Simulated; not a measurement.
**MgO2 under changes of volume**

One of the cells (10.390 Å³/atom); the others are scaled copies at fixed shape and fractional positions:

```xyz
3
Lattice="1.6048 0.9265 3.4940 -1.6048 0.9265 3.4940 0.0000 -1.8530 3.4940" Properties=species:S:1:pos:R:3 pbc="T T T"
Mg    0.0000    0.0000    0.0000
O     0.0000    0.0000    5.9874
O     0.0000    0.0000    4.4945
```

The cell comes from a database or a generator and needn't be the stable form of this composition.

```yaml
Program: an electronic-structure code
Functional: r2SCAN
Potentials_or_basis: all-electron LAPW, scalar-relativistic
Cutoff: 553 eV (chosen from the basis error)
Basis_error_allowed: 0.002 eV/atom
k_mesh: 10 × 10 × 10
Occupations: fermi-dirac, width 0.05 eV
Spin: no spin polarisation
```

```csv
volume (Å³/atom),energy over the lowest point (meV/atom),pressure (GPa),gap on the mesh (eV),largest force (eV/Å)
9.766,2.28,3.4,3.34,0.162
9.974,0.00,0.2,3.20,0.050
10.182,1.69,-2.7,3.07,0.054
10.390,6.93,-5.3,2.94,0.151
10.598,15.38,-7.7,2.82,0.242
10.805,26.70,-9.8,2.70,0.327
11.013,?,?,?,?
```

Question: What does the run at 11.013 Å³/atom give?

Answer: Energy over the lowest point 40.62 meV/atom; pressure -11.7 GPa; gap on the mesh 2.59 eV; largest force 0.407 eV/Å.

Worked out: A Birch-Murnaghan fit of order 3 (a polynomial in V^(-2/3)) to the other rows has its minimum at 9.99 Å³/atom with B0 = V·E''(V) = 145 GPa and B' = 3.9 at fixed shape and positions, which overstates the stiffness. It gives 40.69 meV/atom at 11.013 Å³/atom, against the run's 40.62, and -dE/dV = -11.7 GPa, against -11.7. A straight line through the other rows of the gap, of slope -6.32 eV per unit of ln V (its deformation potential), extrapolates to 2.58 eV, against the run's 2.59.

Energies are extrapolated to zero smearing.

A mesh can miss the band edges.

Time and hardware: 7 timed runs behind this (r2SCAN single point; inputs of 3 atoms) took 22 to 23 s of wall time each (median 22 s), on 2 threads of Arm Neoverse V1. Launch command: `dft run input.yaml --threads 2 --pin off --max-ram 6144MiB --backend cpu --events-out ev --progress --plain --runs-dir out`. The hosts were shared, and the program was a development build.
